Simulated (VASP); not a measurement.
Runs of VASP 6.6.1 on Be3N2. All rows change the cell; the cell of one of them follows. It takes space group P-3m1 (No. 164, trigonal). The conventional cell has a = 3.043 Å, b = 3.043 Å, c = 4.294 Å, α = 90.00°, β = 90.00°, γ = 120.00°. Be (site symmetry -3m) is surrounded by 6 N at 2.07 Å and 6 Be at 2.31 Å. Be (site symmetry 3m) is surrounded by 4 N at 1.70 to 1.81 Å. Around N (site symmetry 3m) lie 4 Be at 1.70 to 1.81 Å. The cell comes from a database or a generator and needn't be the stable form of this composition.

```tsv
cell	gap on the mesh (eV)	pressure (GPa)	largest force (eV/Å)
strain +0.080 along x and y, -0.080 along z, atoms carried along	(d)	(c)	0.13
strain +0.080 along x and y, +0.000 along z, atoms carried along	3.81	-32.5	(a)
strain +0.000 along x and y, -0.040 along z, atoms carried along	4.39	1.0	(b)
strain -0.040 along x and y, -0.040 along z, atoms carried along	4.62	25.6	0.55
```

Alike in all rows: task single point; level PBE+D3(BJ); potentials or basis VASP PAW PBE potentials, release 64 (Be, N); no spin polarisation; k mesh 9 × 9 × 6; cutoff (eV) 520; smearing gaussian 0.05 eV.

**Question.** Estimate the missing entries.

**Answer.** (a) 0.53; (b) 0.16; (c) -19.9; (d) 3.65.

Caveats: an odd mesh through Γ misses points on the zone boundary, where band edges often lie; so large a pressure means that the cell lies far from this level's equilibrium, or that cutoff or potentials fall short (some runs); the cell as given lies far from equilibrium (some runs).

Cost: 4 timed runs behind this (PBE+D3(BJ) single point; inputs of 5 atoms) needed 37 to 51 s of wall time each, on one MPI rank of Intel Xeon Platinum 8375C (Ice Lake). Launch command: `mpirun -np 1 vasp_std > vasp.out`. The hosts were shared with other jobs.
